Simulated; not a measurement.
# SnS: field gradients at two levels of theory

Cell: a structure deposited in the COD, its atoms then relaxed with PBE in this cell.

Space group Pnma (No. 62); a = 11.3200, b = 4.0500, c = 4.2420 Å.

| site | Wyckoff | site symmetry | x | y | z |
| --- | --- | --- | --- | --- | --- |
| Sn | 4c | .m. | 0.1204 | 0.2500 | 0.1080 |
| S | 4c | .m. | 0.8517 | 0.2500 | 0.4769 |

One atom of each set is listed.

First run. All values are calculated (DFT, PBE, plane waves and PAW, scalar-relativistic, 420 eV cutoff, Γ-centred 4×11×10 k-points, Fermi–Dirac smearing 0.02 eV), not measured.

```
site  V_zz (10²¹ V/m²)     η
  Sn            -11.20  0.30
   S             -2.86  0.08
```

Second run. The same atoms and settings, except that the functional is PBEsol.

**Question.** Given the first result, estimate the second.

**Answer.** 

```
site    V_zz     η  change of V_zz
  Sn  -10.84  0.30           +0.36
   S   -2.82  0.09           +0.04
```

The largest change of V_zz is on Sn, from -11.20 to -10.84. In per cent, |V_zz| changes by -3 on Sn, -1 on S (all sites that start above 0.5).

Without spin–orbit coupling (the program notes it for Sn) the gradients can shift by some per cent, and by up to a factor of two, as the program warns.

Of two timed runs behind this (inputs of 8 atoms), the shorter took 63 s of wall time and the longer 2.2 min, on one thread of Intel Xeon Platinum 8488C (Sapphire Rapids). Launch command: `dft run input.yaml --threads 1 --pin off --max-ram 3072MiB --backend cpu --events-out ev --progress --plain --runs-dir out`. The hosts were shared, so the times are rough. The program was a development build.
